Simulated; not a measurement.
**Could MnGa4 exist in this structure?**

Plane-wave DFT with scalar-relativistic PAW potentials. The crystal relaxes under PBE to Im-3m with a = 5.596 Å, 17.53 Å³/atom. Collinear spin; the largest site moment is 0.67 μB. Whether it is the stable form of this composition wasn't checked.

```
CELL_PARAMETERS angstrom
-2.79814 2.79814 2.79814
2.79814 -2.79814 2.79814
2.79814 2.79814 -2.79814
ATOMIC_POSITIONS crystal
Mn 0.00000 0.00000 0.00000
Ga 0.00000 0.00000 0.50000
Ga 0.00000 0.50000 0.00000
Ga 0.50000 0.00000 0.00000
Ga 0.50000 0.50000 0.50000
```

Q: Test it against the elements, against displacements at the zone centre and against strain.

A:
- Energy over the elements: -0.164 eV/atom (PBE, standard states in the same functional, gases uncorrected)
- Optical modes at Γ: all 12 real, 54 to 348 cm⁻¹ (PBEsol, no gap at this level, so no LO-TO term)
- Least eigenvalue of the elastic tensor: 75 GPa (PBEsol, smearing 0.20 eV on a cell relaxed with it; where the run has no gap this value hangs on mesh and smearing)

It passes all three tests. So it is a local minimum against everything tried and bound against the elements. Modes at other wave vectors, other structures and decomposition into other compounds weren't tested here. The modes and the tensor belong to cells relaxed at their own level (16.73 Å³/atom for the tensor), not to the cell shown; modes and shear constants soften as a cell grows, so the larger cell shown may fail a test that the smaller one passes.

Only parallel moments were tried here.

Cost: 7 timed runs behind this took 4.8 s to 7.5 min of wall time each (median 96 s), on 1 to 10 threads of various Arm Neoverse and Intel Xeon processors (where recorded). Among them: PBEsol elastic-constant run (5 atoms), 2.8 min on 2 threads; PBE cell relaxation (5 atoms), 4.3 min on one thread; PBEsol phonon run, 7.5 min on 2 threads. The times give a sense of scale, and aren't a controlled comparison. Some hosts were shared, so the times are rough. The program was a development build.
